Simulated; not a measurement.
# BiTe3 (R3m): band structure with HSE06

Aim: the band structure of BiTe3 with HSE06.

All numbers are computed with an electronic-structure code; they aren't measurements. Logs are shortened: lines on timing, memory, paths and dates and some standing lists are left out, and cuts for length are marked.

**1. The structure**

The structure is trigonal, space group R3m (No. 160). Conventional cell: a = 4.317 Å, b = 4.317 Å, c = 24.875 Å, α = 90.00°, β = 90.00°, γ = 120.00°. Bi (site symmetry 3m) is surrounded by 6 Te at 3.18 to 3.22 Å. Te (site symmetry 3m) is surrounded by 3 Bi at 3.18 Å and 3 Te at 3.27 Å. Around Te (site symmetry 3m) lie 3 Bi at 3.22 Å and 3 Te at 3.30 Å. Around Te (site symmetry 3m) lie 6 Te at 3.27 to 3.30 Å.

The cell comes from a database or a generator and needn't be the stable form of this composition.

**2. Band structure, HSE06**

Contents of input:

```
crystal:
  lattice:
    - [2.1583991894, 1.246152353, 8.2915284248]
    - [-2.1583991894, 1.246152353, 8.2915284248]
    - [0.0, -2.492304706, 8.2915284248]
  atoms:
    - { symbol: Bi, position: [0.607435, 0.607435, 0.607435] }
    - { symbol: Te, position: [0.19482, 0.19482, 0.19482] }
    - { symbol: Te, position: [0.022723, 0.022723, 0.022723] }
    - { symbol: Te, position: [0.776523, 0.776523, 0.776523] }
hamiltonian:
  xc: hse06
  pseudopotentials: { kind: paw }
kpoints:
  mp_grid: { grid: [6, 6, 6] }
  band_path:
    path:
      - [[0.0, 0.0, 0.0], [0.5, 0.0, 0.0], [0.5, 0.181725171, -0.181725171]]
      - [[0.818274829, 0.5, 0.181725171], [0.5, 0.5, 0.5], [0.0, 0.0, 0.0], [0.3408625855, 0.0, -0.3408625855]]
      - [[0.6591374145, 0.3408625855, 0.0], [0.5, 0.5, 0.0], [0.6591374145, 0.6591374145, 0.181725171], [0.5, 0.5, 0.5]]
      - [[0.5, 0.0, 0.0], [0.818274829, 0.3408625855, 0.3408625855]]
    npoints: 4
scf:
  occupations: { method: fermi_dirac, width: 0.05 }
  n_extra_bands: 10
output:
  forces: true
  stress: true
  eigenvalues: true
  fatbands: false
```

Potentials or basis: built-in PAW.

The log of the run:

```text
Warning: output.stress: scf.convergence.dr2_threshold = 1e-7 eV (the SCF's general default) is looser than the 4e-10 eV advised for a printed stress (1e-10 eV for each atom of the cell: 4). What an SCF threshold leaves in a stress goes as its square root, and in the free energy as the threshold itself, and one threshold admits the most on a small cell: of the crystals measured, under no hybrid functional and no lock of the moments, on runs that ended without the residual-converged pass, on stresses that held no estimate of that error, the worst erred by over 100 MPa in a component at 1e-7 eV an atom and by under 5 at 1e-10. Set scf.convergence.dr2_threshold to 4e-10 eV or tighter. The threshold is an SCF's pass mark: one that does not reach it within its budget of iterations ends unconverged, or closes short of it on a stop that the run arms, and scf.convergence.dr2_threshold's page says what that costs each kind of run
Warning: output.stress: scf.exx.energy_threshold = 1e-6 eV is looser than the 4e-8 eV advised for a stress under a hybrid functional (1e-8 eV for each atom of the cell: 4). Every SCF of the exchange loop can meet its threshold on dr2 while the loop round them stops early: no threshold on dr2 bounds what that leaves in the stress. Set scf.exx.energy_threshold to 4e-8 eV or tighter. The threshold is the loop's pass mark: a loop that does not reach it within its budget of cycles ends unconverged, and scf.exx.energy_threshold's page has the law
basis.fft_grid_basis auto: the FFT boxes are laid along the combinations [[1, 0, -1], [0, 1, -1], [0, 0, 1]] of the cell's own vectors, 4.317, 4.317 and 8.658 Å long. The dense box has 30×30×60 points. Along the cell's own vectors, as sized, it would have 60×60×60, 4.00 times as many. Of the 6 symmetry operations that the crystal satisfies within crystal.symmetry.tolerance (time reversal apart; of a slab, those that keep its plane) the dense box along the cell's own vectors carries 6, and the one as laid loses 4 of those. basis.fft_grid_basis: typed keeps the cell's own vectors: state it where this run's energies or levels are differenced outside the engine with another run's, or held beside a run that keeps those vectors.
scf.n_extra_bands = 10 over 32 filled bands (N_el = 63.0): the run solves 42 bands
GPUs: using 1 of 1 available (devices: 1).
Engine: dft, x86_64-unknown-linux-gnu
Pseudopotentials: kind: paw
Pseudopotential: Bi, paw, valence charge 15, recommended cutoff 420 eV (normal), Bi.paw
Pseudopotential: Te, paw, valence charge 16, recommended cutoff 420 eV (normal), Te.paw
Functional definition: HSE06
  parameter a = 0.25
  parameter omega = 0.11/bohr
  exchange = pbe_x - a*pbe_x_sr(omega) + a*exact_x_sr(omega)
  correlation = pbe_c
device memory: the entry about to start is reckoned to put 2.0 GiB on a device that reports 46.3 GiB free (of which the cap on the GPU budget leaves the run 18.0 GiB)
GPU FFT provider: cuFFT
GPU libraries: cuBLAS 13.8.2, cuFFT 12.4.0, cuSOLVER 12.3.4
Crystal: 4 atoms, lattice volume = 133.810 Å³
Basis set: ecut = 420 eV, 2595 PW (Γ), FFT grids on a1−a3, a2−a3, a3, exchange–correlation on 60×60×120 points (8 copies of the dense FFT grid, shifted against one another)
Bands: 42, of which v1, the nominal top of the filled ones, is band 32 counted from 1 (31 counted from 0)
Symmetry: 6 space group operations
Space group: R3m (ITA 160), of the structure as read, at distance tolerance 5.1e-5 Å
k-points: 32 of 216 (time reversal used)
Non-local potential: Bi, projectors of the file, l = 0: 2, l = 1: 2, l = 2: 2, l = 3: 2
Non-local potential: Te, projectors of the file, l = 0: 2, l = 1: 2, l = 2: 2, l = 3: 2
PAW form: soft (Blöchl's): semilocal exchange-correlation on the pseudo side does not see the compensation charge
[... 68 lines left out ...]
Harris-Foulkes:  -33352.766817 eV  (|F-HF|=1.46e-11)
Internal energy: -33352.747929 eV  (E = F + TS)
E sigma→0 (E₀):  -33352.757373 eV
Entropy (-TS):   -0.018889 eV (-4.722 meV/atom)
Fermi energy:    9.167782 eV
--- Per-component energies (eV) ---
  E_band       = -1012.064258
  E_kinetic    = 837.413489
  E_local      = -5198.005588  (includes V_loc(G=0)·N_el)
  E_nonlocal   = -373.744570
  E_hartree    = 2864.585908
  E_xc         = -420.908650
  E_vxc        = -365.094673  (∫ρ·V_xc dr)
  E_exx        = -169.322020  (= α·E_x^exact, valence–valence)
  E_paw        = -24599.194364  (= ΣΔE_a)
  E_vpaw       = -1303.159891  (= ΣTr[D̂ρ^β])
  E_aug_tail   = -0.001045  (compensation charges beyond the density's cutoff)
  E_ewald      = -6293.180410
  E_core_change = -0.390676  (= ΣΔE_core)
  E_smearing   = -0.018889  (= −TS)
  E_closure    = -0.000001  (closes the sum)
  Σ components = -33352.766817   (vs F -33352.766817, Δ=-7.28e-12)
--- Forces (eV/Å), atoms counted from 1 ---
  atom   1  Bi    -0.00000000     0.00000000    -0.04268126
  atom   2  Te     0.00000000    -0.00000000     0.16840834
  atom   3  Te    -0.00000000    -0.00000000    -0.09162605
  atom   4  Te    -0.00000000     0.00000000    -0.03406895
  max |Σ_I F_I| component: 3.21e-5 eV/Å
--- Stress (GPa, compression-positive) ---
       -1.756933       0.000000      -0.000000
        0.000000      -1.756933       0.000000
       -0.000000       0.000000      -2.296632
  P = ⅓ Tr σ = -1.9368 GPa (-19.368 kbar)
--- Band table (eV; the first three rows and the last of 32) ---
  k-point 0: bands = ["-30.7307", "-30.7237", "-30.7237", "-30.7115", "-30.6932", "-30.6932", "-30.6748", "-30.6748", "-30.6713", "-30.6555", "-30.6555", "-30.6143", "-30.6143", "-30.5924", "-30.5924", "-16.0558", "-16.0558", "-16.0477", "-16.0352", "-16.0352", "-5.6788", "-3.6892", "-3.4684", "0.2252", "5.2098", "6.6857", "6.6857", "7.8960", "7.8960", "8.2084", "8.6424", "8.6424", "8.8487", "10.9634", "10.9634", "12.2002", "13.1752", "15.4450", "15.8840", "15.8840", "16.4481", "16.4963"]
  k-point 1: bands = ["-30.7301", "-30.7240", "-30.7228", "-30.7120", "-30.6922", "-30.6921", "-30.6754", "-30.6754", "-30.6713", "-30.6562", "-30.6549", "-30.6148", "-30.6144", "-30.5928", "-30.5922", "-16.0593", "-16.0548", "-16.0456", "-16.0356", "-16.0324", "-5.4086", "-3.6406", "-3.1581", "-0.2675", "5.3300", "5.8855", "6.1573", "6.3271", "6.8059", "7.1946", "9.1245", "9.4883", "10.1654", "11.3303", "11.4039", "11.6338", "13.7280", "14.5178", "15.9283", "16.1461", "16.5789", "16.6250"]
  k-point 2: bands = ["-30.7286", "-30.7246", "-30.7210", "-30.7128", "-30.6899", "-30.6887", "-30.6780", "-30.6767", "-30.6713", "-30.6575", "-30.6536", "-30.6158", "-30.6145", "-30.5935", "-30.5917", "-16.0666", "-16.0542", "-16.0435", "-16.0341", "-16.0256", "-4.6408", "-3.4215", "-2.5971", "-1.4102", "3.8008", "4.4432", "5.8624", "6.2112", "6.3159", "6.6422", "8.6423", "9.3464", "9.5973", "11.3980", "11.8948", "12.1832", "13.4264", "15.4920", "16.4389", "17.1106", "17.5176", "17.8231"]
  k-point 31: bands = ["-30.7307", "-30.7237", "-30.7237", "-30.7116", "-30.6933", "-30.6933", "-30.6748", "-30.6748", "-30.6713", "-30.6555", "-30.6555", "-30.6143", "-30.6143", "-30.5925", "-30.5925", "-16.0558", "-16.0558", "-16.0477", "-16.0352", "-16.0352", "-5.2890", "-4.9694", "-1.6524", "-0.9717", "6.2639", "6.6428", "6.9111", "6.9111", "7.3143", "7.3143", "9.1855", "9.1855", "10.4568", "10.8260", "10.8260", "11.0026", "14.3957", "15.2316", "15.4018", "15.4018", "16.0070", "16.0070"]
```

bands.tsv:

```text
# k_distance	band_0	band_1	band_2	band_3	band_4	band_5	band_6	band_7	band_8	band_9	band_10	band_11	band_12	band_13	band_14	band_15	band_16	band_17	band_18	band_19	band_20	band_21	band_22	band_23	band_24	band_25	band_26	band_27	band_28	band_29	band_30	band_31	band_32	band_33	band_34	band_35	band_36	band_37	band_38	band_39	band_40	band_41
[... 62 lines left out ...]
5.329406	-39.895480	-39.892668	-39.888139	-39.881047	-39.856430	-39.852457	-39.849362	-39.845282	-39.839150	-39.825786	-39.820816	-39.784033	-39.782290	-39.761586	-39.759278	-25.237963	-25.222029	-25.211520	-25.199882	-25.189659	-12.962263	-12.561865	-11.877445	-11.108601	-5.659604	-4.801075	-4.253675	-3.891408	-2.901600	-2.295102	-0.615631	-0.529752	0.719005	2.279621	3.100918	3.260874	3.989205	6.489883	7.934424	9.202934	9.538010	10.089879
```

Run time: 4.8 min. Hardware: 1 × NVIDIA H100 80GB HBM3 with 2 threads of AMD EPYC 7R13 (Zen 3), shared host; peak memory 6.3 GiB.

What came out:

| Property | Result |
| --- | --- |
| Free energy | -33352.7668 eV |
| Pressure | -1.9 GPa |
| Largest force | 0.168 eV/Å |
| Band gap on the k mesh | none (metal or under the smearing width) |

Forces in eV/Å, atoms in the order of the input:
```
Bi   0.000  0.000 -0.043
Te   0.000  0.000  0.168
Te   0.000  0.000 -0.092
Te   0.000  0.000 -0.034
```

Levels at the corners of the path, in eV from the Fermi level:
| point | band 29 | band 30 | band 31 | band 32 | band 33 | band 34 | band 35 | band 36 |
| --- | --- | --- | --- | --- | --- | --- | --- | --- |
| Γ | -1.27 | -0.96 | -0.53 | -0.53 | -0.32 | 1.80 | 1.80 | 3.03 |
| L | -2.66 | -2.24 | -0.93 | -0.68 | 0.60 | 2.08 | 2.78 | 3.00 |
| B1 | -3.08 | -2.92 | -0.75 | -0.22 | 1.29 | 2.64 | 3.48 | 3.68 |
| B | -3.08 | -2.92 | -0.75 | -0.22 | 1.29 | 2.64 | 3.48 | 3.68 |
| Z | -1.85 | -1.85 | 0.02 | 0.02 | 1.29 | 1.66 | 1.66 | 1.83 |
| Γ | -1.27 | -0.96 | -0.53 | -0.53 | -0.32 | 1.80 | 1.80 | 3.03 |
| X | -3.73 | -2.05 | -1.57 | 0.45 | 0.82 | 2.86 | 3.19 | 3.89 |
| Q | -3.73 | -2.05 | -1.57 | 0.45 | 0.82 | 2.86 | 3.19 | 3.89 |
| F | -3.64 | -1.83 | -1.18 | 0.06 | 0.39 | 2.58 | 3.16 | 3.39 |
| P1 | -2.90 | -2.30 | -0.62 | -0.53 | 0.72 | 2.28 | 3.10 | 3.26 |
| Z | -1.85 | -1.85 | 0.02 | 0.02 | 1.29 | 1.66 | 1.66 | 1.83 |
| L | -2.66 | -2.24 | -0.93 | -0.68 | 0.60 | 2.08 | 2.78 | 3.00 |
| P | -2.90 | -2.30 | -0.62 | -0.53 | 0.72 | 2.28 | 3.10 | 3.26 |

Caveat: spin-orbit coupling is left out, which moves the levels of the heavy elements; the PAW data sets come from PBE, with cores solved anew for the run's functional, which leaves a small shift of forces and pressure; the thresholds are loose for stress.
